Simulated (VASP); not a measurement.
# Cs2NaBiF5 (a cell with a defect): single point with PBE

Crystal: Cs2NaBiF5 (a cell with a defect).

```xyz
9
Lattice="0.0000 4.6212 4.6212 4.6212 0.0000 4.6212 4.6212 4.6212 0.0000" Properties=species:S:1:pos:R:3 pbc="T T T"
F     2.0522    4.6167    5.4548
F     4.5135    2.3144    4.5323
F     6.8671    4.6123    4.3489
F     4.5173    6.9185    4.5216
F     4.6273    4.6322    6.9110
Na    4.6381    4.6169    4.7599
Bi   -0.0906   -0.0050    0.0923
Cs    2.3033    2.3742    2.3756
Cs    6.9231    6.8582    6.9962
```

* Program: VASP 6.6.1
* Task: single point
* Functional: PBE
* Potentials or basis: VASP PAW PBE potentials, release 64 (F, Na_pv, Bi_d, Cs_sv)
* Cutoff: 520 eV
* k mesh: 3 × 3 × 3
* Occupations: fermi-dirac, width 0.05 eV
* Spin: no spin polarisation

The pressure is 1.5 GPa. The largest force is 0.556 eV/Å. The band gap on the k mesh is none (metal or under the smearing width).

Forces in eV/Å, atoms in the order of the input:
```
F    0.334  0.000 -0.444
F   -0.021 -0.002  0.060
F   -0.032  0.002  0.021
F   -0.021  0.001  0.060
F    0.134  0.000  0.087
Na  -0.108 -0.001  0.038
Bi  -0.103 -0.001  0.114
Cs  -0.092 -0.037  0.032
Cs  -0.092  0.037  0.032
```

Stress tensor (GPa, compression positive):
```
1.49 0.01 0.65
0.01 0.82 0.00
0.65 0.00 2.10
```

Levels at points of the mesh, in eV from the Fermi level:
```csv
k point,band 34,band 35,band 36,band 37,band 38,band 39,band 40,band 41
"(0.00, 0.00, 0.00)",-4.87,-4.53,-4.46,-4.32,-0.30,1.50,1.54,2.43
```

Wall time 4.9 min on 1 thread of AMD EPYC 7R43 64-Core Processor (Zen 3) (shared host), peak memory 0.38 GiB.

Caveat: the k mesh is coarse (spacing up to 0.39 Å⁻¹), so the values aren't converged; spin-orbit coupling is left out, which moves the levels of the heavy elements; an odd number of electrons without spin polarisation forces a metal; a magnetic or distorted state may lie lower.
